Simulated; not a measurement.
**¹³⁷Ba NMR of the central transition in BaTiO3**

Cell: a measured structure from the Crystallography Open Database (COD) whose atoms were relaxed with PBE, the cell held.

```cif
data_structure
_symmetry_space_group_name_H-M 'P 1'
_symmetry_Int_Tables_number 1
_cell_length_a 3.9998
_cell_length_b 3.9998
_cell_length_c 4.0180
_cell_angle_alpha 90.000
_cell_angle_beta 90.000
_cell_angle_gamma 90.000
_cell_volume 64.28
loop_
_atom_site_label
_atom_site_type_symbol
_atom_site_fract_x
_atom_site_fract_y
_atom_site_fract_z
_atom_site_occupancy
Ba1 Ba 0.00000 0.00000 0.00001 1
Ti2 Ti 0.50000 0.50000 0.48564 1
O3 O 0.50000 0.50000 0.02531 1
O4 O 0.50000 0.00000 0.51602 1
O5 O 0.00000 0.50000 0.51602 1
```

Atom numbers follow the list; atoms alike are taken as one site, whose name carries the number of the first.

Method: Kohn–Sham DFT, PBE, plane waves and PAW, scalar-relativistic, 420 eV cutoff, Γ-centred 6×6×6 k-points, Fermi–Dirac smearing 0.02 eV.

¹³⁷Ba has I = 3/2 and Q = 236.0 mb (Pyykkö 2018); at 7.05 T its Larmor frequency is ν₀ = 33.6 MHz (from the bare nuclear moment; shielding lowers the observed one by a per cent or two). Only the quadrupole interaction is simulated: positions count from each site's isotropic chemical shift, and shift anisotropy, dipolar and J coupling are left out.

(1) What does the ¹³⁷Ba spectrum (static powder) show for each site?

## Answers

(1) 

| site | first shell | C_Q (MHz) | η | P_Q (MHz) | δ_QIS (ppm) | breadth (kHz) |
| --- | --- | --- | --- | --- | --- | --- |
| Ba | 12 O at 2.79–2.88 Å | -3.97 | 0.00 | 3.97 | -350 | 61.2 |

δ_QIS = −(ν_Q²/30ν₀²)[I(I+1) − 3/4](1 + η²/3) × 10⁶ ppm with ν_Q = 3|C_Q|/[2I(2I−1)]; it falls as 1/B₀² in ppm, and the breadth as 1/B₀ in kHz.

An axis of threefold or higher order runs through Ba, so V_zz lies along it and η is zero.

At this cell the principal stresses reach 5 GPa in size with PBE, which can matter for small gradients. Without spin–orbit coupling (the program notes it for Ba) the gradients can shift by some per cent, and by up to a factor of two, as the program warns.

The relaxation (6 steps) took 48 s of wall time (48 s of CPU time) and 0.47 GiB at its peak, on 1 thread of Arm Neoverse V1 (aarch64; 8 cores open to the job, memory cap 3.0 GiB, no GPU), a shared host with a load of 0.7 a core.
